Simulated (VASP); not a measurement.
# Nb4N3 (I4/mmm) in VASP: notebook

One crystal, Nb4N3, is run at these levels: LDA; tasks: single point.

All numbers are computed with VASP 6.6.1; they aren't measurements. Logs are shortened: lines on timing, memory, paths and dates and some standing lists are left out, and cuts for length are marked.

**1. The crystal as given**

Symmetry: I4/mmm, No. 139, tetragonal system. The conventional cell has a = 4.429 Å, b = 4.429 Å, c = 8.712 Å, α = 90.00°, β = 90.00°, γ = 90.00°. Nb (site symmetry mmm) has 4 N at 2.18 to 2.21 Å as nearest neighbours. Nb (site symmetry 4mm) has 5 N at 2.21 Å as nearest neighbours. N (site symmetry 4/mmm) is surrounded by 6 Nb at 2.21 Å. N (site symmetry -4m2) is surrounded by 6 Nb at 2.18 to 2.21 Å.

The cell comes from a database or a generator and needn't be the stable form of this composition.

**2. Single point, LDA**

File INCAR:

```
SYSTEM = Nb4N3
PREC = Accurate ; ENCUT = 520
EDIFF = 1E-6 ; ISMEAR = 0
SIGMA = 0.02 ; LREAL = .FALSE.
LASPH = .TRUE. ; NELM = 100
ALGO = Normal ; ISIF = 2
LWAVE = .FALSE. ; LCHARG = .FALSE.
GGA = CA
```

File KPOINTS:

```
regular mesh
0
G
  9 9 9
  0 0 0
```

File POSCAR:

```
Nb4N3
1.0
   -2.2146050000      2.2146050000      4.3559040000
    2.2146050000     -2.2146050000      4.3559040000
    2.2146050000      2.2146050000     -4.3559040000
Nb N
4 3
Cartesian
    0.0000000000      2.2146050000      0.0000000000
    0.0000000000      0.0000000000      2.2117363914
    0.0000000000      0.0000000000      6.5000716086
    2.2146050000      0.0000000000      0.0000000000
    0.0000000000      0.0000000000      0.0000000000
    0.0000000000      2.2146050000      2.1779520000
    2.2146050000      0.0000000000      2.1779520000
```

Potentials or basis: VASP PAW LDA potentials, release 54 (Nb_sv, N).

The run is started by

```console
> cat potpaw_LDA.54/Nb_sv/POTCAR potpaw_LDA.54/N/POTCAR > POTCAR
> mpirun -np 1 vasp_std > vasp.out
```

OUTCAR:

```text
SYSTEM = Nb4N3
   PREC = Accurate
   ENCUT = 520
   EDIFF = 1E-6
   ISMEAR = 0
   LREAL = .FALSE.
   LASPH = .TRUE.
   NELM = 100
   ISIF = 2
   GGA = CA

 ion  position               nearest neighbor table
   1  0.500  0.000  0.500-   6 2.18   7 2.18   5 2.21   5 2.21
   2  0.254  0.254  0.000-   5 2.21   6 2.21   7 2.21   7 2.21   6 2.21
   3  0.746  0.746  0.000-   5 2.21   6 2.21   7 2.21   6 2.21   7 2.21
   4  0.000  0.500  0.500-   6 2.18   7 2.18   5 2.21   5 2.21
   5  0.000  0.000  0.000-   2 2.21   3 2.21   1 2.21   4 2.21   4 2.21   1 2.21
   6  0.750  0.250  0.500-   1 2.18   4 2.18   3 2.21   2 2.21   2 2.21   3 2.21
   7  0.250  0.750  0.500-   1 2.18   4 2.18   3 2.21   2 2.21   2 2.21   3 2.21

  LATTYP: Found a body centered tetragonal cell.
 ALAT       =     4.4292100000
 C/A-ratio  =     1.9668988375

  Lattice vectors:

 A1 = (  -2.2146050000,   2.2146050000,   4.3559040000)
 A2 = (   2.2146050000,  -2.2146050000,   4.3559040000)
 A3 = (   2.2146050000,   2.2146050000,  -4.3559040000)

Analysis of symmetry for initial positions (statically):
=====================================================================
 Subroutine PRICEL returns:
 Original cell was already a primitive cell.

 Routine SETGRP: Setting up the symmetry group for a
 body centered tetragonal supercell.

 Subroutine GETGRP returns: Found 16 space group operations
 (whereof 16 operations were pure point group operations)
 out of a pool of 16 trial point group operations.

The static configuration has the point symmetry D_4h.

Analysis of symmetry for dynamics (positions and initial velocities):
=====================================================================
 Subroutine PRICEL returns:
 Original cell was already a primitive cell.

 Routine SETGRP: Setting up the symmetry group for a
 body centered tetragonal supercell.

 Subroutine GETGRP returns: Found 16 space group operations
 (whereof 16 operations were pure point group operations)
 out of a pool of 16 trial point group operations.

The dynamic configuration has the point symmetry D_4h.

 Subroutine INISYM returns: Found 16 space group operations
 (whereof 16 operations are pure point group operations),
 and found     1 'primitive' translations

----------------------------------------------------------------------------------------

                                     Primitive cell

  volume of cell :      85.4537

  direct lattice vectors                    reciprocal lattice vectors
    -2.214605000  2.214605000  4.355904000     0.000000000  0.225773896  0.114786735
     2.214605000 -2.214605000  4.355904000     0.225773896  0.000000000  0.114786735
     2.214605000  2.214605000 -4.355904000     0.225773896  0.225773896  0.000000000

  length of vectors
     5.364965076  5.364965076  5.364965076     0.253278201  0.253278201  0.319292506

  position of ions in fractional coordinates (direct lattice)
     0.500000000  0.000000000  0.500000000
     0.253878000  0.253878000  0.000000000
     0.746122000  0.746122000  0.000000000
     0.000000000  0.500000000  0.500000000
     0.000000000  0.000000000  0.000000000
     0.750000000  0.250000000  0.500000000
     0.250000000  0.750000000  0.500000000

  ion indices of the primitive-cell ions
   primitive index   ion index
                 1           1
                 2           2
                 3           3
                 4           4
                 5           5
                 6           6
                 7           7

----------------------------------------------------------------------------------------

 KPOINTS: regular mesh

Automatic generation of k-mesh.
 Grid dimensions read from file:
 generate k-points for:    9    9    9

 Generating k-lattice:

  Cartesian coordinates                     Fractional coordinates (reciprocal lattice)
     0.000000000  0.025085988  0.012754082     0.111111111  0.000000000  0.000000000
     0.025085988  0.000000000  0.012754082     0.000000000  0.111111111  0.000000000
     0.025085988  0.025085988  0.000000000     0.000000000  0.000000000  0.111111111

  Length of vectors
     0.028142022  0.028142022  0.035476945

  Shift w.r.t. Gamma in fractional coordinates (k-lattice)
     0.000000000  0.000000000  0.000000000

 Subroutine IBZKPT returns following result:
 ===========================================

 Found     75 irreducible k-points:

 Following reciprocal coordinates:
            Coordinates               Weight
  0.000000  0.000000  0.000000      1.000000
  0.111111 -0.000000  0.000000      8.000000
  0.222222  0.000000 -0.000000      8.000000
  0.333333  0.000000  0.000000      8.000000
  0.444444  0.000000 -0.000000      8.000000
  0.111111  0.111111  0.000000      8.000000
[... 16 lines left out ...]
 -0.333333  0.333333  0.000000      4.000000
  0.444444  0.444444  0.000000      8.000000
 [... further k-points ...]
   k-points           NKPTS =     75   k-points in BZ     NKDIM =     75   number of bands    NBANDS=     40
   number of dos      NEDOS =    301   number of ions     NIONS =      7
   total plane-waves  NPLWV =  64000
   dimension x,y,z NGX =    40 NGY =   40 NGZ =   40
   dimension x,y,z NGXF=    80 NGYF=   80 NGZF=   80
   ions per type =               4   3
   NGX,Y,Z   is equivalent  to a cutoff of  12.39, 12.39, 12.39 a.u.
   NGXF,Y,Z  is equivalent  to a cutoff of  24.79, 24.79, 24.79 a.u.
 SYSTEM =  Nb4N3
   PREC   = accura    normal or accurate (medium, high low for compatibility)
   ISTART =      0    job   : 0-new  1-cont  2-samecut
   ICHARG =      2    charge: 1-file 2-atom 10-const
   ISPIN  =      1    spin polarized calculation?
   LNONCOLLINEAR =      F non collinear calculations
   LSORBIT =      F    spin-orbit coupling
   LASPH  =      T    aspherical Exc in radial PAW
   ENCUT  =  520.0 eV  38.22 Ry    6.18 a.u.   9.98  9.98  9.98*2*pi/ulx,y,z
   NELM   =    100;   NELMIN=  2; NELMDL= -5     # of ELM steps
   EDIFF  = 0.1E-05   stopping-criterion for ELM
   LREAL  =      F    real-space projection
   EDIFFG = 0.1E-04   stopping-criterion for IOM
   NSW    =      0    number of steps for IOM
   IBRION =     -1    ionic relax: 0-MD 1-quasi-New 2-CG
   NFREE  =      0    steps in history (QN), initial steepest desc. (CG)
   ISIF   =      2    stress and relaxation
   ISYM   =      2    0-nonsym 1-usesym 2-fastsym
   POTIM  = 0.5000    time-step for ionic-motion
   TEBEG  =    0.0;   TEEND  =   0.0 temperature during run
   PSTRESS=    0.0 pullay stress
   NELECT =      67.0000    total number of electrons
   NUPDOWN=      -1.0000    fix difference up-down
   EMIN   =  10.00;   EMAX   =-10.00  energy-range for DOS
   EFERMI =   0.00;   METHOD = LEGACY
   ISMEAR =     0;   SIGMA  =   0.02  broadening in eV -4-tet -1-fermi 0-gaus
   EFERMI_NEDOS =   21; number of points for ismear=-14 and -15
   IALGO  =     38    algorithm
   IMIX   =      4    mixing-type and parameters
     AMIX     =   0.40;   BMIX     =  1.00
     AMIX_MAG =   1.60;   BMIX_MAG =  1.00
  volume/ion in A,a.u.               =      12.21        82.38
  Fermi-wavevector in a.u.,A,eV,Ry     =   1.509580  2.852693 31.005391  2.278832
  Thomas-Fermi vector in A             =   2.619883
   LORBIT       =      0    0 simple, 1 ext, 2 COOP (PROOUT), +10 PAW based schemes
   GGA     = CA    functional components
   LHFCALC =     F    Hartree Fock is set to
   AEXX    =    0.0000 exact exchange contribution
   IVDW    =     0    specifies the selected vdW correction
   LEPSILON=     F    determine dielectric tensor
   LRPA    =     F    only Hartree local field effects (RPA)
 non-spin polarized calculation
 Gauss-broadening in eV      SIGMA  =   0.02
  energy-cutoff  :      520.00
  volume of cell :       85.45
 maximum number of plane-waves:      2318
   NGX = 19   NGY = 19   NGZ = 19

 number of electron      67.0000002 magnetization

 Free energy of the ion-electron system (eV)
  ---------------------------------------------------
  ext. energy  EPLUGINS =         0.00000000
  ---------------------------------------------------
  free energy    TOTEN  =       -80.68328362 eV

  energy without entropy =      -80.68283427  energy(sigma->0) =      -80.68305895

 E-fermi :  12.2086     XC(G=0): -13.1761

 val. band max:       12.2079404199   @ k =  -0.2222  -0.4444   0.2222
 cond. band min:      12.2221040471   @ k =  -0.2222  -0.3333   0.1111
 fundamental gap:      0.0141636272
 Fermi energy:        12.2086454543

 k-point     1 :       0.0000    0.0000    0.0000
  band No.  band energies     occupation
      1     -43.3901      2.00000
      2     -43.2911      2.00000
      3     -42.8568      2.00000
      4     -42.7940      2.00000
      5     -19.9269      2.00000
      6     -19.9269      2.00000
[... 32 lines left out ...]
     39      13.0778      0.00000
     40      14.7389      0.00000

 k-point     2 :       0.1111   -0.0000    0.0000
  band No.  band energies     occupation
      1     -43.3863      2.00000
      2     -43.2936      2.00000
      3     -42.8558      2.00000
      4     -42.7964      2.00000
      5     -19.9403      2.00000
      6     -19.9180      2.00000
[... 32 lines left out ...]
     39      13.3875      0.00000
     40      14.8702      0.00000

 k-point     3 :       0.2222    0.0000   -0.0000
  band No.  band energies     occupation
      1     -43.3757      2.00000
      2     -43.3009      2.00000
      3     -42.8524      2.00000
      4     -42.8031      2.00000
      5     -19.9600      2.00000
      6     -19.8915      2.00000
[... 32 lines left out ...]
     39      13.8783      0.00000
     40      14.8924      0.00000

 k-point     4 :       0.3333    0.0000    0.0000
  band No.  band energies     occupation
      1     -43.3606      2.00000
      2     -43.3122      2.00000
      3     -42.8461      2.00000
      4     -42.8133      2.00000
      5     -19.9523      2.00000
      6     -19.8487      2.00000
[... 32 lines left out ...]
     39      14.1037      0.00000
     40      14.2314      0.00000
[... 772 lines left out ...]
     39      14.2894      0.00000
     40      14.4537      0.00000

 k-point    23 :      -0.3333    0.3333    0.0000
  band No.  band energies     occupation
      1     -43.3473      2.00000
      2     -43.3220      2.00000
      3     -42.8390      2.00000
      4     -42.8228      2.00000
      5     -20.1939      2.00000
      6     -19.9377      2.00000
[... 32 lines left out ...]
     39      14.3380      0.00000
     40      14.4084      0.00000

 k-point    24 :       0.4444    0.4444    0.0000
  band No.  band energies     occupation
      1     -43.3335      2.00000
      2     -43.3315      2.00000
      3     -42.8336      2.00000
      4     -42.8320      2.00000
      5     -20.2422      2.00000
      6     -20.0615      2.00000
[... 32 lines left out ...]
     39      14.3295      0.00000
     40      14.4952      0.00000

 [... further k-points ...]
[... 5 lines left out ...]
  --------------------------------------------------------------------------------------
  -------------------------------------------------------------------------------------
  Total       -9.3996090     -9.3996090     -9.6827444      0.0000000     -0.0000000      0.0000000
  in kB     -176.2339314   -176.2339314   -181.5424554      0.0000000     -0.0000000      0.0000000
  external PRESSURE =    -178.0034394 kB  Pullay stress =       0.0000000 kB

 VOLUME and BASIS-vectors are now :
 -----------------------------------------------------------------------------
  energy-cutoff  :      520.00
  volume of cell :       85.45
      direct lattice vectors                 reciprocal lattice vectors
    -2.214605000  2.214605000  4.355904000     0.000000000  0.225773896  0.114786735
     2.214605000 -2.214605000  4.355904000     0.225773896  0.000000000  0.114786735
     2.214605000  2.214605000 -4.355904000     0.225773896  0.225773896  0.000000000

 POSITION                                       TOTAL-FORCE (eV/Angst)
 -----------------------------------------------------------------------------------
      0.00000      2.21461      0.00000         0.000000      0.000000      0.000000
      0.00000      0.00000      2.21174        -0.000000     -0.000000     -0.260576
      0.00000      0.00000      6.50007        -0.000000     -0.000000      0.260576
      2.21461      0.00000      0.00000         0.000000      0.000000      0.000000
      0.00000      0.00000      0.00000         0.000000      0.000000      0.000000
      0.00000      2.21460      2.17795         0.000000      0.000000      0.000000
      2.21460      0.00000      2.17795         0.000000      0.000000      0.000000
 -----------------------------------------------------------------------------------
    total drift:                               -0.000000     -0.000000      0.000000

  FREE ENERGIE OF THE ION-ELECTRON SYSTEM (eV)
  ---------------------------------------------------
  free  energy   TOTEN  =       -80.6832836233 eV

  energy  without entropy=      -80.6828342686  energy(sigma->0) =      -80.68305895
```

Wall time 5.3 min (1 thread of Intel Xeon Platinum 8259CL at 2.50GHz (Skylake/Cascade Lake), shared host); peak memory 0.33 GiB.

What came out:

| Quantity | Value |
| --- | --- |
| Free energy | -80.6833 eV |
| Pressure | -17.8 GPa |
| Largest force | 0.261 eV/Å |
| Band gap on the k mesh | none (metal or under the smearing width) |

Forces in eV/Å, atoms in the order of the input:
```
Nb   0.000  0.000  0.000
Nb   0.000  0.000 -0.261
Nb   0.000  0.000  0.261
Nb   0.000  0.000  0.000
N    0.000  0.000  0.000
N    0.000  0.000  0.000
N    0.000  0.000  0.000
```

Caveat: so large a pressure means that the cell lies far from this level's equilibrium, or that cutoff or potentials fall short.

**3. Single point, LDA**

File run.py:

```python
from ase import Atoms
from ase.calculators.vasp import Vasp
from ase.dft.bandgap import bandgap

atoms = Atoms(
    ['Nb', 'Nb', 'Nb', 'Nb', 'N', 'N', 'N'],
    cell=[[-2.214605, 2.214605, 4.355904], [2.214605, -2.214605, 4.355904], [2.214605, 2.214605, -4.355904]],
    scaled_positions=[[0.5, 0.0, 0.5], [0.253878, 0.253878, 0.0], [0.746122, 0.746122, 0.0], [0.0, 0.5, 0.5], [0.0, 0.0, 0.0], [0.75, 0.25, 0.5], [0.25, 0.75, 0.5]],
    pbc=True,
)
calc = Vasp(
    directory='calc',
    xc='lda',
    pp='LDA',
    setups='recommended',
    pp_version='54',
    prec='Accurate',
    encut=520,
    ediff=1e-06,
    ismear=0,
    sigma=0.02,
    lreal=False,
    lasph=True,
    nelm=60,
    algo='Normal',
    isif=2,
    lwave=False,
    lcharg=False,
    kpts=[9, 9, 9],
    gamma=True,
    nbands=42,
)
atoms.calc = calc

print('energy (eV):', atoms.get_potential_energy())
print('free energy (eV):', atoms.get_potential_energy(force_consistent=True))
print('forces (eV/A):')
print(atoms.get_forces())
print('stress (eV/A^3, Voigt):', atoms.get_stress())
print('Fermi level (eV):', calc.get_fermi_level())
gap, top, bottom = bandgap(calc)
print('band gap (eV):', gap, 'from (spin, k, band)', top, 'to', bottom)
```

Potentials or basis: VASP PAW LDA potentials, release 54 (Nb_sv, N).

The run is started by

```console
> python run.py
```

It took 5.5 min on 1 thread of Intel Xeon Platinum 8259CL at 2.50GHz (Skylake/Cascade Lake), shared host; peak memory 0.33 GiB.

The run converged. Its results:

```yaml
Free_energy: -80.6833 eV
Pressure: -17.8 GPa
Largest_force: 0.261 eV/Å
Band_gap_on_the_k_mesh: none (metal or under the smearing width)
```

Forces on the atoms (eV/Å):
```
Nb   0.000  0.000  0.000
Nb   0.000  0.000 -0.261
Nb   0.000  0.000  0.261
Nb   0.000  0.000  0.000
N    0.000  0.000  0.000
N    0.000  0.000  0.000
N    0.000  0.000  0.000
```

Stress tensor (GPa, compression positive):
```
-17.62   0.00   0.00
  0.00 -17.62   0.00
  0.00   0.00 -18.16
```

Levels at points of the mesh, in eV from the Fermi level:
```
           k point  band 32  band 33  band 34  band 35  band 36  band 37
(0.00, 0.00, 0.00)    -1.23    -1.00    -0.43    -0.43     0.48     0.78
```

Caveat: so large a pressure means that the cell lies far from this level's equilibrium, or that cutoff or potentials fall short.

**4. For comparison**

An earlier run on the cell as given: functional PBE; potentials or basis VASP PAW PBE potentials, release 64 (Nb_sv, N); cutoff 520 eV; k mesh 9 × 9 × 9; occupations fermi-dirac, width 0.05 eV; no spin polarisation.

- Pressure: -5.5 GPa
- Largest force: 0.025 eV/Å
- Band gap on the k mesh: none (metal or under the smearing width)
